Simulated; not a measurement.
**YbSn2Pd: what a change of kpoints.mp_grid.grid does**

Level of theory: PBE, no spin polarisation, scalar-relativistic; plane waves to 420 eV (PAW set soft_2), k-mesh 8×8×4. These are the settings of the reference run.

Cell:

```
CELL_PARAMETERS angstrom
2.23191 -5.62875 0.00000
2.23191 5.62875 0.00000
0.00000 0.00000 7.42762
ATOMIC_POSITIONS crystal
Yb 0.57188 0.42812 0.75000
Yb 0.42812 0.57188 0.25000
Sn 0.86133 0.13867 0.54185
Sn 0.13867 0.86133 0.04185
Sn 0.13867 0.86133 0.45815
Sn 0.86133 0.13867 0.95815
Pd 0.30141 0.69859 0.75000
Pd 0.69859 0.30141 0.25000
```

The reference run of this cell is solved again as a single point with these keys changed:

| key | reference run | changed run |
| --- | --- | --- |
| kpoints.mp_grid.grid | [8, 8, 4] | [12, 12, 6] |

**Question.** How far do the results move?

**Answer.** 

```
                                    quantity  reference run  changed run
energy, changed less reference (meV an atom)              0         -0.3
                              pressure (GPa)            0.0          0.0
                        largest force (eV/Å)           0.00         0.03
                        gap on the mesh (eV)           0.00         0.00
```

The results hardly move, so this setting matters little here. It took 9 iterations from the trained starting density.

Caveats: the reference run: 4f shell without a U, which puts 4f levels too near the Fermi level; a single point, atoms not relaxed again.

Cost: of two timed runs behind this (inputs of 8 atoms), the shorter took 12 s of wall time and the longer 33 s, on 8 threads of Intel Xeon 6975P-C (Granite Rapids). For example: PBE cell relaxation, 33 s. Launch command: `dft run input.yaml --threads 8 --pin off --max-ram 14336MiB --backend cpu --events-out ev --progress --plain --runs-dir out`. The hosts were shared, and the program was a development build.
